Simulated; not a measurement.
**BaO: the effect of functional**

Crystal: BaO.

```xyz
4
Lattice="3.8186 0.0000 0.0000 -1.9093 3.3070 0.0000 0.0000 0.0000 6.6542" Properties=species:S:1:pos:R:3 pbc="T T T"
Ba    1.9093    1.1023    4.9906
Ba    0.0000    2.2047    1.6635
O     0.0000    0.0000    0.0000
O     0.0000    0.0000    3.3271
```

The cell comes from a database or a generator and needn't be the stable form of this composition.

Alike in all runs:

- Program: an electronic-structure code
- Task: band structure
- Potentials or basis: built-in PAW
- k mesh: 8 × 8 × 4
- Occupations: fermi-dirac, width 0.05 eV
- Spin: no spin polarisation

| functional | cutoff | gap on the mesh (eV) | pressure (GPa) |
| --- | --- | --- | --- |
| LDA | 420 eV (not typed: the program's choice for these potentials) | ? | ? |
| PBEsol | 420 eV (not typed: the program's choice for these potentials) | 2.43 | -3.8 |
| r2SCAN | 500 eV (not typed: the program's choice for these potentials) | 2.88 | -1.6 |

Task: What does the run with functional LDA give?

Result: gap on the mesh 2.40 eV; pressure -6.2 GPa.

Caveats: spin-orbit coupling is left out, which moves the levels of the heavy elements; the PAW data sets come from PBE, with cores solved anew for the run's functional, which leaves a small shift of forces and pressure.

Wall-clock times with 4 atoms in the input: PBEsol band structure, 7.5 s; LDA band structure, 10 s; r2SCAN band structure, 13 s. They ran on one thread of Intel Xeon at 2.3 GHz. This isn't a like-for-like benchmark. The hosts were shared, so the times are rough. The program was a development build.
